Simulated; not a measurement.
Input and command of a calculation (plane waves; scalar-relativistic PAW potentials unless the input names others):

```yaml
crystal:
  lattice:
    - [3.183077586, -9.6e-09, 0.0003240421]
    - [-1.5915388012, 2.756626066, 0.0]
    - [1.5917771952, 0.9190129921, 2.4045096769]
  atoms:
    - { symbol: Ti, position: [0.0, 0.0, 0.0] }
    - { symbol: C, position: [0.0, 0.5, 0.5] }
basis:
  ecutwfc: 420
kpoints:
  mp_grid: { grid: [12, 12, 15] }
hamiltonian:
  xc: b3-lyp
scf:
  occupations: { method: gaussian, width: 0.1 }
  max_iter: 60
output:
  forces: true
  eigenvalues: true
  stress: true
```

```bash
dft run input.yaml --threads 2 --pin off --max-ram 5120MiB --backend cpu --events-out ev --progress --plain --runs-dir out
```

Problem. What will the program do with this input?

Solution. The program refuses it, because of an unknown functional (hamiltonian.xc: "pbesol" → "b3-lyp"; the functional meant is spelt b3lyp). With the sound run's settings it is accepted.

Abridged log:
```
Error: YAML parse error: error: line 14 column 7: hamiltonian.xc: unknown variant `b3-lyp`, expected one of `lda`, `lda-pw`, `pw92`, `pbe`, `pbesol`, `rpbe`, `revpbe`, `blyp`, `pbe0`, `revpbe0`, `b3lyp`, `b3lyp5`, `hse06`, `wpbeh`, `hiss`, `lc_wpbe`, `cam_b3lyp`, `hf`, `r2scan`, `r2scanh`, `r2scan0`, `r2scan50`
  --> <input>:14:7
   |
12 |   mp_grid: { grid: [12, 12, 15] }
13 | hamiltonian:
14 |   xc: b3-lyp
   |       ^ hamiltonian.xc: unknown variant `b3-lyp`, expected one of `lda`, `lda-pw`, `pw92`, `pbe`, `pbesol`, `rpbe`, `revpbe`, `blyp`, `pbe0`, `revpbe0`, `b3lyp`, `b3lyp5`, `hse06`, `wpbeh`, `hiss`, `lc_wpbe`, `cam_b3lyp`, `hf`, `r2scan`, `r2scanh`, `r2scan0`, `r2scan50`
15 | scf:
16 |   occupations: { method: gaussian, width: 0.1 }
   |
```